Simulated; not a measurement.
## LiPt₃: what symmetry allows forces and stress to be

```
Li Pt
1.0
     4.02070    0.00000    0.04520
     0.00000    3.78950    0.00000
     0.04520    0.00000    4.02070
Li Pt
1 3
Direct
  0.00000 0.94829 0.00000
  0.00000 0.53764 0.50000
  0.50000 0.53764 0.00000
  0.50000 0.97644 0.50000
```

Method: DFT PBEsol, scalar-relativistic, plane waves, PAW.

Plane waves to 420 eV, a k mesh through Γ of 10×10×10 on the computed 4-atom cell and Gaussian smearing (0.10 eV); no spin polarisation.

This distorted cell has space group Cmm2, with 4 operations.

Q: Without a calculation: in which directions can each atom feel a force?

A: A force must be left unchanged by every operation that keeps its atom in place, so it lies in the space that those operations leave fixed. Atoms that the group maps onto each other feel forces of one size.
| atom | site symmetry | operations at the site | equivalent to atom | allowed force (Cartesian) |
| --- | --- | --- | --- | --- |
| Li1 | mm2 | 4 | 1 | along (0.00, 1.00, 0.00) |
| Pt2 | ..2 | 2 | 2 | along (0.00, 1.00, 0.00) |
| Pt3 | ..2 | 2 | 2 | along (0.00, 1.00, 0.00) |
| Pt4 | mm2 | 4 | 4 | along (0.00, 1.00, 0.00) |

That leaves 3 independent force components of 12, tied by 1 condition that the forces sum to zero, so 2 remain. A relaxation in this cell that keeps the symmetry moves the atoms in these directions alone.

Q: And the stress tensor?

A: It must be invariant under the point group, which leaves 3 independent components: yz, xy vanish; xx = zz.

Q: Do the computed values obey this?

A: Yes. Forces (eV/Å):
```
Li1  0.000  1.015  0.000
Pt2  0.000 -1.820  0.000
Pt3  0.000 -1.820  0.000
Pt4  0.000  2.624  0.000
```

Stress (GPa, compression positive, xx yy zz yz xz xy): -10.12 -7.06 -10.12 0.00 -1.01 0.00. The program imposes the same operations on density, forces and stress, so this confirms the analysis and is no independent test of the calculation.

Spin–orbit coupling is left out, which can shift energies with elements as heavy as these.

The PBEsol single point behind this (4 atoms in its input) took 42 s (wall time) on one thread (processor not recorded). The command was `dft run input.yaml --threads 1 --pin off --max-ram 1331MiB --backend cpu --events-out ev --progress --plain --runs-dir out`. The program was a development build.
